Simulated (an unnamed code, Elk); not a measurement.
# Density of states of ThIn3

```
CELL_PARAMETERS angstrom
4.96000 0.00000 0.00000
0.00000 4.96000 0.00000
0.00000 0.00000 4.96000
ATOMIC_POSITIONS crystal
Th 0.00000 0.00000 0.00000
In 0.00000 0.50000 0.50000
In 0.50000 0.00000 0.50000
In 0.50000 0.50000 0.00000
```

The geometry is COD entry 1539567, unchecked; take it as a test cell.

No spin–orbit coupling, which matters for the heavy atoms here.

These are results of DFT, PBE, all-electron APW+lo, Dirac cores, scalar-relativistic bands (Elk 11.2.3 with local patches), not measurements.

The runs use a Γ-centred 7×7×7 k mesh, Fermi–Dirac smearing of 0.0816 eV, R·Kmax = 8 on the mean sphere radius, lmax = 10, no spin polarisation; local orbitals for empty d or f shells were added to the species files; the unnamed code's LAPW agrees with Elk's plain run of this crystal in finding no gap (where the two part, Elk's levels and gaps are left out).

States per eV and cell, averaged over 0.6 eV, from -5.5 to 3.5 eV, with energies (bin centres) from the Fermi level; empty bins are left out. The partial columns, the largest 4 alone, are parts inside the muffin-tin spheres by angular momentum, or the part between the spheres (interstitial), summed over atoms of an element.

```csv
E (eV),total,Th f,interstitial,Th d,In p
-5.3,1.37,0.00,0.67,0.03,0.06
-4.8,2.43,0.01,1.12,0.08,0.09
-4.2,1.61,0.01,0.73,0.07,0.07
-3.6,1.11,0.01,0.48,0.06,0.05
-3.0,0.55,0.01,0.26,0.03,0.05
-2.4,1.41,0.02,0.84,0.09,0.29
-1.9,1.85,0.03,1.08,0.19,0.39
-1.3,4.26,0.07,2.45,0.62,0.92
-0.7,2.96,0.16,1.55,0.48,0.55
-0.1,2.32,0.39,1.06,0.26,0.39
0.5,3.97,1.41,1.45,0.36,0.51
1.0,7.65,5.27,1.47,0.37,0.37
1.6,13.96,10.45,1.98,0.94,0.25
2.2,6.56,2.60,1.69,1.43,0.32
2.8,4.52,0.97,1.40,1.22,0.35
3.3,3.72,0.48,1.38,0.83,0.49
```

Which of the resolved shells contributes most within 0.3 eV of the Fermi level?

Th f, with 21 % of all states there; In p follows with 16 %.

Where is the centre of the filled Th d states between -15 eV and the top of the filled states?

-1.76 eV from the Fermi level.

Wall time of the runs with 4 atoms in the input: unnamed code, 24 s on one thread (processor not recorded). Some hosts were shared with other jobs. The unnamed code was a development build.
